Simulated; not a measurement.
Could TiPd exist in this structure?

Plane-wave DFT with scalar-relativistic PAW potentials. The crystal relaxes under PBE to Pm-3m with a = 3.176 Å, 16.01 Å³/atom. No spin polarisation.

```
Ti Pd
1.0
     3.17577    0.00000    0.00000
     0.00000    3.17577    0.00000
     0.00000    0.00000    3.17577
Ti Pd
1 1
Direct
  0.50000 0.50000 0.50000
  0.00000 0.00000 0.00000
```

Task: Test it against the elements, against displacements at the zone centre and against strain.

Result:
- Energy over the elements: -0.463 eV/atom (PBE, standard states in the same functional, gases uncorrected)
- Optical modes at Γ: all 3 real, at 170 cm⁻¹ (PBEsol, no gap at this level, so no LO-TO term)
- Least eigenvalue of the elastic tensor: -34 GPa (PBEsol, smearing 0.15 eV on a cell relaxed with it; where the run has no gap this value hangs on mesh and smearing)

It fails: a homogeneous strain lowers the energy. As a saddle point it would distort to lower symmetry at 0 K, though thermal motion sometimes holds such a structure on average at high temperature. The modes and the tensor belong to cells relaxed at their own level (15.41 Å³/atom for the tensor), not to the cell shown; modes and shear constants soften as a cell grows, so the larger cell shown may fail a test that the smaller one passes.

Timing: 7 timed runs behind this took 1.6 to 94 s of wall time each (median 5.6 s), on 1 to 4 threads of Arm Neoverse V1 or Arm Neoverse V2 (where recorded). Of these: PBE cell relaxation, 18 s on one thread; PBEsol elastic-constant run, 94 s on one thread. The times give a sense of scale, and aren't a controlled comparison. Some hosts were shared with other jobs. The program was a development build.
